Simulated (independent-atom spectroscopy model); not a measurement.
**Photoelectron survey of Li₂GePbS₄**

Material: Li₂GePbS₄, density 4.245 g/cm³ (from a cell in the Crystallography Open Database). Simulated survey. Each area is atoms × Dirac-Hartree-Slater cross section × dipole angular factor (unpolarised light) × TPP-2M mean free path, with flat transmission and tabulated elemental binding energies, so there are no chemical shifts. The TPP-2M gap parameter is set to 0, which shortens the paths if the solid is an insulator. Listed are full shells bound by more than 14 eV, with kinetic energy above 150 eV and area above 1 % of the strongest (a doublet is listed only if both partners pass the cuts on binding and kinetic energy, and then whole if its stronger partner passes 1 %); Auger lines and the 2s levels of N, O and F are left out, and shallow levels are bands in real solids.

Conditions: photon energy 1486.7 eV, 54.7° between source and analyser.

```
binding energy (eV)  assignment  relative intensity
               18.1    Pb 5d5/2                13.3
               20.7    Pb 5d3/2                 9.4
               29.2    Ge 3d5/2                 7.0
               29.8    Ge 3d3/2                 4.8
               83.3    Pb 5p3/2                10.9
              106.4    Pb 5p1/2                 4.2
              120.8    Ge 3p3/2                19.1
              124.9    Ge 3p1/2                 9.9
              136.9    Pb 4f7/2               100.0
              141.7    Pb 4f5/2                78.4
              147.0       Pb 5s                 4.3
              162.5     S 2p3/2                34.3
              163.6     S 2p1/2                17.5
              180.1       Ge 3s                 9.5
              230.9        S 2s                43.3
              412.2    Pb 4d5/2                86.8
              434.3    Pb 4d3/2                58.1
              643.5    Pb 4p3/2                35.6
              761.9    Pb 4p1/2                10.5
              891.8       Pb 4s                 8.6
             1217.0    Ge 2p3/2                59.4
             1248.1    Ge 2p1/2                28.4
```

No peak is listed for Li: its lines are not excited, lie outside the range or fall under the cut.
